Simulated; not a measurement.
Crystal: HfCo.

```xyz
4
Lattice="1.5830 -4.6988 0.0000 1.5830 4.6988 0.0000 0.0000 0.0000 4.1800" Properties=species:S:1:pos:R:3 pbc="T T T"
Hf    1.5830    3.3783    1.0450
Hf    1.5830   -3.3783    3.1350
Co    1.5830    0.7972    1.0450
Co    1.5830   -0.7972    3.1350
```

The cell comes from a database or a generator and needn't be the stable form of this composition.

Base run:

| Property | Result |
| --- | --- |
| Program | unnamed code |
| Functional | LDA |
| Potentials or basis | built-in PAW |
| Cutoff | 420 eV (not typed: the program's choice for these potentials) |
| k mesh | 7 × 7 × 5 |
| Occupations | fermi-dirac, width 0.05 eV |
| Spin | collinear spin, antiferromagnetic start |
| Starting moments | [0.0, 0.0, 2.0, -2.0] μB |
| Hubbard terms | Co d U = 4 eV, Hf d U = 4 eV |

Its results: band gap on the k mesh none (metal or under the smearing width); pressure 0.0 GPa; net moment 0.00 μB per cell; site moments Hf +0.06, -0.06; Co +0.83, -0.83 μB; largest force 0.125 eV/Å.

Q: The run is repeated on the same cell with these changes: hubbard terms from Co d U = 4 eV, Hf d U = 4 eV to Co d U = 2 eV, Hf d U = 2 eV. What comes out?

A: Band gap on the k mesh none (metal or under the smearing width); pressure -5.9 GPa; net moment 0.00 μB per cell; site moments Hf +0.02, -0.02; Co +0.30, -0.30 μB; largest force 0.087 eV/Å.

Caveats: the magnetic or orbital state may not be the lowest; the PAW data sets come from PBE, with cores solved anew for the run's functional, which leaves a small shift of forces and pressure; the U is typed as a test and isn't derived for this compound.

Run times: of two timed runs behind this (LDA+U single point; inputs of 4 atoms), the shorter took 3.2 min of wall time and the longer 3.6 min, on 2 threads of Arm Neoverse V1. Launch command: `dft run input.yaml --threads 2 --pin off --max-ram 5632MiB --backend cpu --events-out ev --progress --plain --runs-dir out`. The hosts were shared, and the program was a development build.
